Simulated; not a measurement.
Debugging a dielectric-dependent hybrid calculation of CaF₂, space group Fm-3m (unnamed code's Python interface).

`ddh.py`
```python
'''A hybrid whose exact exchange is one over the dielectric constant of CaF2.'''

import dft as az
import numpy as np


def count_gap(report):
    # lowest empty less highest filled band, counting bands; zero where they overlap
    return max(report.get('gap_by_band_count_ev') or 0.0, 0.0)


def main() -> None:
    lattice = az.Lattice.of(
        [0.0, 2.731, 2.731],
        [2.731, 0.0, 2.731],
        [2.731, 2.731, 0.0],
    )
    sites = [
        ('Ca', [0.0, 0.0, 0.0]),
        ('F', [0.25, 0.25, 0.25]),
        ('F', [0.75, 0.75, 0.75]),
    ]
    crystal = az.Crystal(lattice=lattice)
    for symbol, position in sites:
        crystal = crystal.atom(symbol, position)

    setup = (
        crystal.calculation()
        .basis(550)
        .kpoints(4, 4, 4)
        .relax()
        .elastic('clamped_ion')
        .occupations('fixed')
        .band_table()
    )
    semilocal = setup.functional('pbe').run().report
    hybrid = setup.functional(exchange='pbe', correlation='pbe', exact_fraction='inverse_dielectric').run().report
    alpha = hybrid['hybrid']['exact_exchange_fraction']
    print(f'fraction of exact exchange {alpha:.4f}, so eps_inf = {1 / alpha:.2f}')
    print(f'gap by band count: {count_gap(semilocal):.3f} eV semilocal, {count_gap(hybrid):.3f} eV hybrid')


if __name__ == '__main__':
    main()
```

Output of `python ddh.py`:
```text
Traceback (most recent call last):
  File "ddh.py", line 44, in <module>
    main()
    ~~~~^^
  File "ddh.py", line 32, in main
    .elastic('clamped_ion')
     ~~~~~~~^^^^^^^^^^^^^^^
  ...
dft.errors.InputError: .elastic: this is already a relax run, and a run has one kind. Branch from the calculation before .relax(…) to get a elastic run with the same settings
```
(Library frames cut from the traceback.)

Find the fault and give the corrected script.

The fault: two kinds of run are asked of one calculation. The correction:

```diff
--- before
+++ after
@@ -30,4 +30,2 @@
         .kpoints(4, 4, 4)
-        .relax()
-        .elastic('clamped_ion')
         .occupations('fixed')
```

With that change:

```console
$ python ddh.py
fraction of exact exchange 0.4383, so eps_inf = 2.28
gap by band count: 7.299 eV semilocal, 12.335 eV hybrid
```

The k-point mesh is coarse, and energy and stress weren't tested for convergence. The structure is a deposited one; some such entries were measured under pressure or heat, so a shift against it needn't be the functional's error alone. Levels are Kohn-Sham eigenvalues on this mesh. The gaps are those of a coarse mesh; the run finds the dielectric constant of the semilocal functional on meshes of its own. Wall time of the script: 28 s on 1 thread of Intel(R) Xeon(R) Processor @ 2.30GHz (shared host), peak memory 0.92 GiB.
